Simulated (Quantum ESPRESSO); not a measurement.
# In2Au (Fm-3m) in Quantum ESPRESSO: notebook

Runs on In2Au. Level: PBEsol. Tasks: relaxation of cell and atoms.

Everything below comes from runs of Quantum ESPRESSO 7.5. Logs are shortened: lines on timing, memory, paths and dates and some standing lists are left out, and cuts for length are marked.

**1. The structure**

The structure is cubic, space group Fm-3m (No. 225). The conventional cell has a = 6.502 Å, b = 6.502 Å, c = 6.502 Å, α = 90.00°, β = 90.00°, γ = 90.00°. Around Au (site symmetry m-3m) lie 8 In at 2.82 Å. In (site symmetry -43m) is surrounded by 4 Au at 2.82 Å.

**2. Relaxation of cell and atoms, PBEsol, target pressure 10 GPa, at which the enthalpy is minimised**

pw.in

```
&CONTROL
  calculation = 'vc-relax'
  prefix = 'pwscf'
  outdir = './tmp'
  pseudo_dir = './pseudo'
  tprnfor = .true.
  tstress = .true.
  disk_io = 'low'
  nstep = 40
  forc_conv_thr = 0.0004
  etot_conv_thr = 1d-05
/
&SYSTEM
  ibrav = 0
  nat = 3
  ntyp = 2
  ecutwfc = 64
  ecutrho = 515
  nbnd = 27
  occupations = 'smearing'
  smearing = 'fd'
  degauss = 0.00367493
/
&ELECTRONS
  conv_thr = 6d-10
  electron_maxstep = 120
  mixing_beta = 0.5
/
&IONS
  ion_dynamics = 'bfgs'
/
&CELL
  cell_dynamics = 'bfgs'
  press = 100
  press_conv_thr = 0.3
/
ATOMIC_SPECIES
Au   196.9666 au_pbesol_v1.uspp.F.UPF
In   114.8180 in_pbesol_v1.4.uspp.F.UPF
CELL_PARAMETERS angstrom
   0.0000000000    3.2510000000    3.2510000000
   3.2510000000    0.0000000000    3.2510000000
   3.2510000000    3.2510000000    0.0000000000
ATOMIC_POSITIONS crystal
Au     0.0000000000    0.0000000000    0.0000000000
In     0.7500000000    0.7500000000    0.7500000000
In     0.2500000000    0.2500000000    0.2500000000
K_POINTS automatic
7 7 7 0 0 0
```

Potentials or basis: GBRV 1.5 PBEsol.

The run is started by

```console
> OMP_NUM_THREADS=1 mpirun -n 2 pw.x -nk 2 -in pw.in > pw.out
```

pw.out:

```text
This program is part of the open-source Quantum ESPRESSO suite
     for quantum simulation of materials; please cite
         "P. Giannozzi et al., J. Phys.:Condens. Matter 21 395502 (2009);
         "P. Giannozzi et al., J. Phys.:Condens. Matter 29 465901 (2017);
         "P. Giannozzi et al., J. Chem. Phys. 152 154105 (2020);
     in publications or presentations arising from this work. More details at

     Message from routine setup:
     using ibrav=0 with symmetry is DISCOURAGED, use correct ibrav instead

     K-points division:     npool     =       2
     Subspace diagonalization in iterative solution of the eigenvalue problem:
     a serial algorithm will be used

     G-vector sticks info
     --------------------
     sticks:   dense  smooth     PW     G-vecs:    dense   smooth      PW
     Sum        2677    1333    379                91353    31951    5029

     Using Slab Decomposition

     bravais-lattice index     =            0
     lattice parameter (alat)  =       8.6882  a.u.
     unit-cell volume          =     463.7431 (a.u.)^3
     number of atoms/cell      =            3
     number of atomic types    =            2
     number of electrons       =        37.00
     number of Kohn-Sham states=           27
     kinetic-energy cutoff     =      64.0000  Ry
     charge density cutoff     =     515.0000  Ry
     scf convergence threshold =      6.0E-10
     mixing beta               =       0.5000
     number of iterations used =            8  plain     mixing
     energy convergence thresh.=      1.0E-05
     force convergence thresh. =      4.0E-04
     press convergence thresh. =      3.0E-01
     Exchange-correlation= SLA  PW   PSX  PSC
                           (   1   4  10   8   0   0   0)
     nstep                     =           40

     celldm(1)=   8.688220  celldm(2)=   0.000000  celldm(3)=   0.000000
     celldm(4)=   0.000000  celldm(5)=   0.000000  celldm(6)=   0.000000

     crystal axes: (cart. coord. in units of alat)
               a(1) = (   0.000000   0.707107   0.707107 )
               a(2) = (   0.707107   0.000000   0.707107 )
               a(3) = (   0.707107   0.707107   0.000000 )

     reciprocal axes: (cart. coord. in units 2 pi/alat)
               b(1) = ( -0.707107  0.707107  0.707107 )
               b(2) = (  0.707107 -0.707107  0.707107 )
               b(3) = (  0.707107  0.707107 -0.707107 )

     PseudoPot. # 1 for Au read from file:
     au_pbesol_v1.uspp.F.UPF
     Pseudo is Ultrasoft + core correction, Zval = 11.0
     Generated by new atomic code, or converted to UPF format
     Using radial grid of  985 points,  7 beta functions with:
                l(1) =   0
                l(2) =   0
                l(3) =   1
                l(4) =   1
                l(5) =   2
                l(6) =   2
                l(7) =   3
     Q(r) pseudized with  6 coefficients,  rinner =    1.900   1.900   1.900
                                                       1.900   1.900   1.900
                                                       1.900

     PseudoPot. # 2 for In read from file:
     in_pbesol_v1.4.uspp.F.UPF
     Pseudo is Ultrasoft + core correction, Zval = 13.0
     Generated by new atomic code, or converted to UPF format
     Using radial grid of  889 points,  6 beta functions with:
                l(1) =   0
                l(2) =   0
                l(3) =   1
                l(4) =   1
                l(5) =   2
                l(6) =   2
     Q(r) pseudized with  6 coefficients,  rinner =    1.400   1.400   1.400
                                                       1.400   1.400

     atomic species   valence    mass     pseudopotential
     Au               11.00   196.96660     Au( 1.00)
     In               13.00   114.81800     In( 1.00)

     48 Sym. Ops., with inversion, found

   Cartesian axes

     site n.     atom                  positions (alat units)
         1        Au     tau(   1) = (   0.0000000   0.0000000   0.0000000  )
         2        In     tau(   2) = (   1.0606602   1.0606602   1.0606602  )
         3        In     tau(   3) = (   0.3535534   0.3535534   0.3535534  )

     number of k points=    20  Fermi-Dirac smearing, width (Ry)=  0.0037
                       cart. coord. in units 2pi/alat
        k(    1) = (   0.0000000   0.0000000   0.0000000), wk =   0.0058309
        k(    2) = (   0.1010153   0.1010153  -0.1010153), wk =   0.0466472
        k(    3) = (   0.2020305   0.2020305  -0.2020305), wk =   0.0466472
        k(    4) = (   0.3030458   0.3030458  -0.3030458), wk =   0.0466472
        k(    5) = (   0.2020305  -0.0000000   0.0000000), wk =   0.0349854
        k(    6) = (   0.3030458   0.1010153  -0.1010153), wk =   0.1399417
[... 12 lines left out ...]
        k(   19) = (  -0.1010153  -0.5050763   0.7071068), wk =   0.1399417
        k(   20) = (   0.0000000  -0.4040610   0.6060915), wk =   0.1399417

     Dense  grid:    91353 G-vectors     FFT dimensions: (  64,  64,  64)

     Smooth grid:    31951 G-vectors     FFT dimensions: (  45,  45,  45)

     Initial potential from superposition of free atoms

     starting charge      33.9999, renormalised to      37.0000
     Starting wfcs are   27 randomized atomic wfcs

     Self-consistent Calculation

     iteration #  1     ecut=    64.00 Ry     beta= 0.50
     Davidson diagonalization with overlap
     ethr =  1.00E-02,  avg # of iterations =  5.7

     total energy              =    -379.30122008 Ry
     estimated scf accuracy    <       5.77434465 Ry

     iteration #  2     ecut=    64.00 Ry     beta= 0.50
     Davidson diagonalization with overlap
     ethr =  1.00E-02,  avg # of iterations =  2.1
[... 229 lines left out ...]
     Computing stress (Cartesian axis) and pressure

          total   stress  (Ry/bohr**3)                   (kbar)     P=        2.12
   0.00001439   0.00000000   0.00000000            2.12        0.00        0.00
   0.00000000   0.00001439   0.00000000            0.00        2.12        0.00
   0.00000000   0.00000000   0.00001439            0.00        0.00        2.12

     BFGS Geometry Optimization
     Energy error            =      1.6E-02 Ry
     Gradient error          =      6.5E-31 Ry/Bohr
     Cell gradient error     =      9.8E+01 kbar

     number of scf cycles    =   1
     number of bfgs steps    =   0

     enthalpy           new  =    -380.8698438146 Ry

     new trust radius        =       0.0716459356 bohr
     new conv_thr            =       0.0000000006 Ry
[... 1254 lines left out ...]
          total   stress  (Ry/bohr**3)                   (kbar)     P=      100.00
   0.00067979   0.00000000   0.00000000          100.00        0.00        0.00
   0.00000000   0.00067979   0.00000000            0.00      100.00        0.00
   0.00000000   0.00000000   0.00067979            0.00        0.00      100.00

     Energy error            =      2.2E-08 Ry
     Gradient error          =      4.8E-31 Ry/Bohr
     Cell gradient error     =      1.2E-03 kbar

     bfgs converged in   6 scf cycles and   5 bfgs steps
     (criteria: energy <  1.0E-05 Ry, force <  4.0E-04 Ry/Bohr, cell <  3.0E-01 kbar)

     End of BFGS Geometry Optimization

     Final enthalpy           =    -380.8867879237 Ry

Begin final coordinates
     new unit-cell volume =    418.70160 a.u.^3 (    62.04518 Ang^3 )
     density =     11.41733 g/cm^3

CELL_PARAMETERS (angstrom)
  -0.000000000   3.142143442   3.142143442
   3.142143442  -0.000000000   3.142143442
   3.142143442   3.142143442  -0.000000000

ATOMIC_POSITIONS (crystal)
Au               0.0000000000       -0.0000000000        0.0000000000
In               0.7500000000        0.7500000000        0.7500000000
In               0.2500000000        0.2500000000        0.2500000000
End final coordinates

     Final scf calculation at the relaxed structure.
     The G-vectors are recalculated for the final unit cell
     Results may differ from those at the preceding step.

     G-vector sticks info
     --------------------
     sticks:   dense  smooth     PW     G-vecs:    dense   smooth      PW
     Sum        2515    1237    367                82675    28811    4621

     Using Slab Decomposition

     bravais-lattice index     =            0
     lattice parameter (alat)  =       8.6882  a.u.
     unit-cell volume          =     418.7016 (a.u.)^3
     number of atoms/cell      =            3
     number of atomic types    =            2
     number of electrons       =        37.00
     number of Kohn-Sham states=           27
     kinetic-energy cutoff     =      64.0000  Ry
     charge density cutoff     =     515.0000  Ry
     scf convergence threshold =      6.0E-12
     mixing beta               =       0.5000
     number of iterations used =            8  plain     mixing
     press convergence thresh. =      3.0E-01
     Exchange-correlation= SLA  PW   PSX  PSC
                           (   1   4  10   8   0   0   0)

     celldm(1)=   8.688220  celldm(2)=   0.000000  celldm(3)=   0.000000
     celldm(4)=   0.000000  celldm(5)=   0.000000  celldm(6)=   0.000000

     crystal axes: (cart. coord. in units of alat)
               a(1) = (  -0.000000   0.683430   0.683430 )
               a(2) = (   0.683430  -0.000000   0.683430 )
               a(3) = (   0.683430   0.683430  -0.000000 )

     reciprocal axes: (cart. coord. in units 2 pi/alat)
               b(1) = ( -0.731604  0.731604  0.731604 )
               b(2) = (  0.731604 -0.731604  0.731604 )
               b(3) = (  0.731604  0.731604 -0.731604 )

     PseudoPot. # 1 for Au read from file:
     au_pbesol_v1.uspp.F.UPF
     Pseudo is Ultrasoft + core correction, Zval = 11.0
     Generated by new atomic code, or converted to UPF format
     Using radial grid of  985 points,  7 beta functions with:
                l(1) =   0
                l(2) =   0
                l(3) =   1
                l(4) =   1
                l(5) =   2
                l(6) =   2
                l(7) =   3
     Q(r) pseudized with  6 coefficients,  rinner =    1.900   1.900   1.900
                                                       1.900   1.900   1.900
                                                       1.900

     PseudoPot. # 2 for In read from file:
     in_pbesol_v1.4.uspp.F.UPF
     Pseudo is Ultrasoft + core correction, Zval = 13.0
     Generated by new atomic code, or converted to UPF format
     Using radial grid of  889 points,  6 beta functions with:
                l(1) =   0
                l(2) =   0
                l(3) =   1
                l(4) =   1
                l(5) =   2
                l(6) =   2
     Q(r) pseudized with  6 coefficients,  rinner =    1.400   1.400   1.400
                                                       1.400   1.400

     atomic species   valence    mass     pseudopotential
     Au               11.00   196.96660     Au( 1.00)
     In               13.00   114.81800     In( 1.00)

     48 Sym. Ops., with inversion, found

   Cartesian axes

     site n.     atom                  positions (alat units)
         1        Au     tau(   1) = (  -0.0000000   0.0000000   0.0000000  )
         2        In     tau(   2) = (   1.0251450   1.0251450   1.0251450  )
         3        In     tau(   3) = (   0.3417150   0.3417150   0.3417150  )

     number of k points=    20  Fermi-Dirac smearing, width (Ry)=  0.0037
                       cart. coord. in units 2pi/alat
        k(    1) = (   0.0000000   0.0000000   0.0000000), wk =   0.0058309
        k(    2) = (   0.1045148   0.1045148  -0.1045148), wk =   0.0466472
        k(    3) = (   0.2090297   0.2090297  -0.2090297), wk =   0.0466472
        k(    4) = (   0.3135445   0.3135445  -0.3135445), wk =   0.0466472
        k(    5) = (   0.2090297   0.0000000   0.0000000), wk =   0.0349854
        k(    6) = (   0.3135445   0.1045148  -0.1045148), wk =   0.1399417
[... 12 lines left out ...]
        k(   19) = (  -0.1045148  -0.5225742   0.7316038), wk =   0.1399417
        k(   20) = (  -0.0000000  -0.4180593   0.6270890), wk =   0.1399417

     Dense  grid:    82675 G-vectors     FFT dimensions: (  64,  64,  64)

     Smooth grid:    28811 G-vectors     FFT dimensions: (  45,  45,  45)

     Initial potential from superposition of free atoms

     starting charge      33.9999, renormalised to      37.0000
     Starting wfcs are   27 randomized atomic wfcs

     Self-consistent Calculation

     iteration #  1     ecut=    64.00 Ry     beta= 0.50
     Davidson diagonalization with overlap
     ethr =  1.00E-06,  avg # of iterations = 16.9

     total energy              =    -379.42586916 Ry
     estimated scf accuracy    <       5.44270902 Ry

     iteration #  2     ecut=    64.00 Ry     beta= 0.50
     Davidson diagonalization with overlap
     ethr =  1.00E-02,  avg # of iterations =  2.2
[... 229 lines left out ...]
     Computing stress (Cartesian axis) and pressure

          total   stress  (Ry/bohr**3)                   (kbar)     P=      101.61
   0.00069074   0.00000000   0.00000000          101.61        0.00        0.00
   0.00000000   0.00069074   0.00000000            0.00      101.61        0.00
   0.00000000   0.00000000   0.00069074            0.00        0.00      101.61

=------------------------------------------------------------------------------=
   JOB DONE.
=------------------------------------------------------------------------------=
```

It took 3.1 min on 2 MPI ranks of Arm Neoverse V2, shared host; peak memory 0.76 GiB.

Results:

```yaml
Free_energy: -5186.0496 eV
Relaxed_volume: 20.68 Å³/atom
Relaxed_cell: a = 4.444 Å, b = 4.444 Å, c = 4.444 Å, α = 60.00°, β = 60.00°, γ = 60.00°
Space_group_after_relaxing_to_0.05_Å: Fm-3m (No. 225)
Energy_change_on_relaxing_the_enthalpy_is_what_falls: +62.0 meV/atom
Ionic_steps: 6
Pressure_after_relaxing: 10.2 GPa
Band_gap_on_the_k_mesh: none (metal or under the smearing width)
```

The path:
```
step  energy change (eV)  largest force (eV/Å)  pressure (GPa)  volume (Å³)
   1              0.0000                0.0000            0.21        68.72
   2              0.0435                0.0000            4.22        65.35
   3              0.2569                0.0000           12.30        61.02
   4              0.1769                0.0000            9.69        62.19
   5              0.1856                0.0000            9.99        62.05
   6              0.1861                0.0000           10.00        62.05
```

Final structure:
```
Au In
1.0
     0.00000    3.14214    3.14214
     3.14214    0.00000    3.14214
     3.14214    3.14214    0.00000
Au In
1 2
Direct
  0.00000 0.00000 0.00000
  0.75000 0.75000 0.75000
  0.25000 0.25000 0.25000
```

Levels at points of the mesh, in eV from the Fermi level:
| k point | band 16 | band 17 | band 18 | band 19 | band 20 | band 21 | band 22 | band 23 |
| --- | --- | --- | --- | --- | --- | --- | --- | --- |
| (0.00, 0.00, 0.00) | -5.35 | 0.73 | 3.22 | 3.22 | 3.22 | 3.86 | 3.86 | 3.86 |

The run has no spin-orbit coupling, so splittings on Au are missing.

(Continued in part 2 of 2.)
